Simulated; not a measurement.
The cell is ZrO2 (Pnma) from a database structure; cell and atoms were relaxed with r2SCAN. It is orthorhombic, Pnma (No. 62); conventional cell a = 5.577 Å, b = 3.349 Å, c = 6.497 Å, 10.11 Å³ an atom. Zr has 9 O at 2.15–2.57 Å; O has 5 Zr at 2.16–2.57 Å; O has 4 Zr at 2.15–2.17 Å.

```xyz
12
Lattice="5.5771 0.0000 0.0000 0.0000 3.3495 0.0000 0.0000 0.0000 6.4969" Properties=species:S:1:pos:R:3 pbc="T T T"
Zr    4.1952    0.8374    0.7057
Zr    1.3819    2.5121    5.7911
Zr    1.4066    0.8374    2.5427
Zr    4.1705    2.5121    3.9542
O     5.4464    2.5121    2.2080
O     0.1307    0.8374    4.2888
O     2.6578    2.5121    1.0404
O     2.9193    0.8374    5.4565
O     4.7994    2.5121    6.0051
O     0.7777    0.8374    0.4917
O     2.0109    2.5121    3.7402
O     3.5662    0.8374    2.7567
```

The questions ask for values computed with an electronic-structure code on this geometry. (Simulation; no magnetic order is allowed.)

Given (6×8×4 mesh): r2SCAN gives a direct gap of 3.45 eV at Γ.

Task: How does the gap change from r2SCAN to PBE (6×8×4)?

Result: With PBE the gap is 2.96 eV and direct, at Γ. The gap differs by -0.49 eV from r2SCAN's.

Task: Estimate the gap with PBE+SOC on 6×8×4.

Result: With PBE+SOC the gap is 2.94 eV and direct, at Γ. Spin-orbit coupling itself accounts for -0.016 eV. The gap differs by -0.51 eV from r2SCAN's.

Task: Relaxed again with PBEsol, is the cell stable at the zone centre, and where do its optical modes lie?

Result: All optical modes at Γ are real, from 113 to 678 cm⁻¹ without the longitudinal term; this says nothing of other wave vectors. With the long-range field the highest mode reaches 705 cm⁻¹.

Only the levels marked +SOC include spin-orbit coupling.

Run but not listed, since they were read on a mesh alone, on too coarse a mesh, or into states of the vacuum: HSE06, PBE0.

Time and hardware: 7 timed runs behind this needed 3.5 to 31 s of wall time each (median 7.4 s), on one NVIDIA H100 GPU, with 2 threads of AMD EPYC 7R13 (Zen 3). Among them: r2SCAN single point (12 atoms), 3.5 s; PBE band structure (12 atoms), 3.6 s; PBEsol relaxation (12 atoms), 7.4 s; r2SCAN relaxation (12 atoms), 12 s; PBE relaxation (12 atoms), 12 s; PBEsol phonon run, 31 s. Each time covers all that its run computed. The hosts were shared, so the times are rough. The program was a development build.
